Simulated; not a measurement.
A 5-atom cell of BaCO₃ (R3m) from a materials database, relaxed with r2SCAN: space group R3m (No. 160), trigonal; conventional cell a = 5.355 Å, c = 9.051 Å, 14.98 Å³ an atom. Around Ba lie 9 O at 2.74–2.85 Å; around C lie 3 O at 1.29 Å; around O lie 1 C at 1.29 Å and 3 Ba at 2.74–2.85 Å. The primitive cell holds 5 atoms in 74.92 Å³. Spin-unpolarised throughout; all numbers are computed.

Computed values: PBE gives a gap of 4.64 eV and PBE0 (25 % exact exchange) 7.18 eV; one over PBE's mean ε∞ is 0.344. HSE06 (4×4×4) gives a least gap of 6.41 eV and a least direct gap of 6.59 eV. PBEsol's static dielectric constant, on its own cell and averaged over directions, is 8.5.

**Taking the gap as linear in the share of unscreened exchange, estimate the gap of the hybrid whose share is 1/ε∞.** The slope is (7.18 − 4.64)/0.25 = 10.16 eV per unit share, so E_g ≈ 4.64 + 10.16 × 0.344 = 8.14 eV. The run with that share gives 8.15 eV (4×4×4 mesh), +0.01 eV from the straight line.

**At what wavelength does absorption set in by HSE06, excitons left aside?** λ = 1239.84 eV nm/E: 193 nm for the least gap, where it needs phonons and is weak, and 188 nm for direct transitions. That lies in the ultraviolet, so by this gap the crystal is transparent to visible light.

**As a gate dielectric 5 nm thick, what equivalent oxide thickness and capacitance would it have, with 3.9 for amorphous SiO₂?** EOT = t × 3.9/κ = 5 × 3.9/8.5 = 2.29 nm; C/A = ε₀κ/t = 8.854 × 8.5/5 = 15.1 fF/µm². This takes the ideal crystal's mean κ, without interface layers; the tensor is anisotropic (6.8, 9.4, 9.4), so an oriented film differs.

Spin-orbit coupling is left out.

The meshes of the hybrids are coarse, so their gaps aren't converged to the digits shown.

Cost: 10 timed runs behind this took 2.2 to 58 s of wall time each (median 25 s), on 4 threads of Arm Neoverse V1. For example: PBE band structure (5 atoms), 3.3 s; PBEsol relaxation (5 atoms), 16 s; PBE relaxation (5 atoms), 23 s; PBE0 single point (5 atoms), 43 s; HSE06 single point (5 atoms), 43 s; PBEsol phonon run, 52 s. The times give a sense of scale, and aren't a controlled comparison. The hosts were shared, so the times are rough. The program was a development build.
